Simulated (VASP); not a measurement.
# Find the fault: MoSi₂, X-ray absorption at a core edge

MoSi₂, I4/mmm (no. 139), 24 atoms in the cell. PBE, X-ray absorption, supercell core hole; PAW potentials Si_GW, Mo_sv_GW (PBE set).

The run ends normally, but its results are wrong: shape of the absorption spectrum off by up to 0.22 of the largest value.

The input:

INCAR:
```
SYSTEM = Si2Mo
  ALGO = Normal
  CH_AMPLIFICATION = 240.0
  CH_LSPEC = .TRUE.
  CH_NEDOS = 2000
  CH_SIGMA = 0.3
  CLL = 1
  CLN = 2
  CLNT = 1
  EDIFF = 1E-5
  ENCUT = 350
  GGA = PE
  ICORELEVEL = 2
  ISMEAR = 0
  LASPH = .TRUE.
  LCHARG = .FALSE.
  LREAL = Auto
  LWAVE = .FALSE.
  NBANDS = 237
  NELM = 120
  PREC = Normal
  SIGMA = 0.1
```

KPOINTS:
```
Automatic mesh
0
Gamma
  3 3 4
  0 0 0
```

POSCAR:
```
Si2Mo
1.0
   -3.2000000000      3.2000000000      7.8610000000
    3.2000000000     -3.2000000000      7.8610000000
    3.2000000000      3.2000000000     -7.8610000000
Si Si Mo
1 15 8
Direct
    0.3335000000      0.3335000000      0.0000000000
    0.3335000000      0.3335000000      0.5000000000
    0.3335000000      0.8335000000      0.0000000000
    0.3335000000      0.8335000000      0.5000000000
    0.8335000000      0.3335000000      0.0000000000
    0.8335000000      0.3335000000      0.5000000000
    0.8335000000      0.8335000000      0.0000000000
    0.8335000000      0.8335000000      0.5000000000
    0.1665000000      0.1665000000      0.0000000000
    0.1665000000      0.1665000000      0.5000000000
    0.1665000000      0.6665000000      0.0000000000
    0.1665000000      0.6665000000      0.5000000000
    0.6665000000      0.1665000000      0.0000000000
    0.6665000000      0.1665000000      0.5000000000
    0.6665000000      0.6665000000      0.0000000000
    0.6665000000      0.6665000000      0.5000000000
    0.0000000000      0.0000000000      0.0000000000
    0.0000000000      0.0000000000      0.5000000000
    0.0000000000      0.5000000000      0.0000000000
    0.0000000000      0.5000000000      0.5000000000
    0.5000000000      0.0000000000      0.0000000000
    0.5000000000      0.0000000000      0.5000000000
    0.5000000000      0.5000000000      0.0000000000
    0.5000000000      0.5000000000      0.5000000000
```

Commands:
```
cat potpaw_PBE.64/Si_GW/POTCAR potpaw_PBE.64/Si_GW/POTCAR potpaw_PBE.64/Mo_sv_GW/POTCAR > POTCAR
mpirun -np 4 vasp_std > vasp.out
```

## Answer

Cause: CLZ left at its default.

Changes that mend it:
```
+ CLZ = 1
```

The working inputs serve as the yardstick here. Their own meshes and cutoffs needn't be converged.

Time and hardware: 3 timed runs behind this (inputs of 24 atoms) took 5.1 min to 4 h of wall time each, on 4 MPI ranks of Intel Xeon 6975P-C (Granite Rapids). Of these: PBE relaxation, 4 h. The hosts were shared with other jobs, which can slow a run.
